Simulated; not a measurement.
Crystal: Na2Cl.

```
CELL_PARAMETERS angstrom
-1.96294 3.54898 6.87758
1.96294 -3.54898 6.87758
1.96294 3.54898 -6.87758
ATOMIC_POSITIONS crystal
Cl 0.85485 0.10485 0.75000
Cl 0.14515 0.89515 0.25000
Na 0.63107 0.64411 0.98696
Na 0.84285 0.35589 0.48696
Na 0.36893 0.35589 0.01304
Na 0.15715 0.64411 0.51304
```

The cell comes from a database or a generator and needn't be the stable form of this composition.

* Program: an electronic-structure code
* Task: single point
* Functional: PBE
* Potentials or basis: built-in PAW
* Cutoff: 420 eV (not typed: the program's choice for these potentials)
* k mesh: 8 × 8 × 8
* Occupations: fermi-dirac, width 0.05 eV
* Spin: no spin polarisation

On this cell: pressure 0.1 GPa; largest force 0.030 eV/Å; band gap on the k mesh none (metal or under the smearing width).

The same run follows on a disturbed copy (atoms moved at random, drawn with an rms of 0.05 Å):

```
Cl Na
1.0
    -1.96294    3.54898    6.87758
     1.96294   -3.54898    6.87758
     1.96294    3.54898   -6.87758
Cl Na
2 4
Direct
  0.85221 0.10331 0.74598
  0.14370 0.89705 0.24850
  0.62651 0.64454 0.98567
  0.83888 0.34902 0.48254
  0.36763 0.35172 0.01042
  0.15946 0.64482 0.51340
```

Task: What changes?

Result: The energy (extrapolated to zero smearing) moves by +0.8 meV/atom; pressure 0.0 GPa; largest force 0.088 eV/Å; band gap on the k mesh none (metal or under the smearing width).

Forces in eV/Å, atoms in the order of the input:
```
Cl   0.015  0.022  0.051
Cl  -0.028  0.021 -0.043
Na  -0.015  0.030 -0.053
Na   0.020  0.022  0.053
Na   0.013 -0.040  0.060
Na  -0.005 -0.055 -0.069
```

Stress tensor (GPa, compression positive):
```
-0.25  0.01  0.00
 0.01  0.03 -0.01
 0.00 -0.01  0.20
```

Cost: of two timed runs behind this (PBE single point; inputs of 6 atoms), the shorter needed 17 s of wall time and the longer 71 s, on 2 threads of Intel Xeon at 2.5 GHz (Skylake/Cascade Lake). Launch command: `dft run input.yaml --threads 2 --pin off --max-ram 5120MiB --backend cpu --events-out ev --progress --plain --runs-dir out`. The hosts were shared, so the times are rough. The program was a development build.
